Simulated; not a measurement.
## AgRhO2: the effect of exact exchange

The system is AgRhO2.

```
CELL_PARAMETERS angstrom
1.55922 0.90021 6.33312
-1.55922 0.90021 6.33312
0.00000 -1.80043 6.33312
ATOMIC_POSITIONS crystal
Ag 0.00000 0.00000 0.00000
Rh 0.50000 0.50000 0.50000
O 0.11303 0.11303 0.11303
O 0.88697 0.88697 0.88697
```

The cell comes from a database or a generator and needn't be the stable form of this composition.

Alike in all runs:

- Program: an electronic-structure code
- Task: single point
- Functional: HSE06 form with a typed share of exact exchange
- Potentials or basis: built-in PAW
- Cutoff: 420 eV (not typed: the program's choice for these potentials)
- k mesh: 5 × 5 × 5
- Occupations: fermi-dirac, width 0.05 eV
- Spin: no spin polarisation

**Question.** One run gave: gap on the mesh 1.23 eV; pressure -3.9 GPa; largest force 0.17 eV/Å. Which exact exchange did it use?
A. 0.15
B. 0.05
C. 0.1
D. 0.2

**Answer.** B.

```csv
exact exchange,gap on the mesh (eV),pressure (GPa),largest force (eV/Å)
0.05,1.23,-3.9,0.17
0.1,1.56,-5.1,0.19
0.15,1.89,-6.2,0.21
0.2,2.22,-7.3,0.24
```

Caveats: all runs use coarse meshes; odd divisions of the mesh miss points on the zone boundary, where band edges often lie, so the gap on the mesh can be too wide; the PAW data sets come from PBE, with cores solved anew for the run's functional, which leaves a small shift of forces and pressure; the thresholds are loose for stress.

A k mesh can miss the band edges.

Run times: 4 timed runs behind this (inputs of 4 atoms) took 23 to 27 s of wall time each, on 2 threads of Intel Xeon 6975P-C (Granite Rapids). Launch command: `dft run input.yaml --threads 2 --pin off --max-ram 5632MiB --backend cpu --events-out ev --progress --plain --runs-dir out`. The hosts were shared, so the times are rough. The program was a development build.
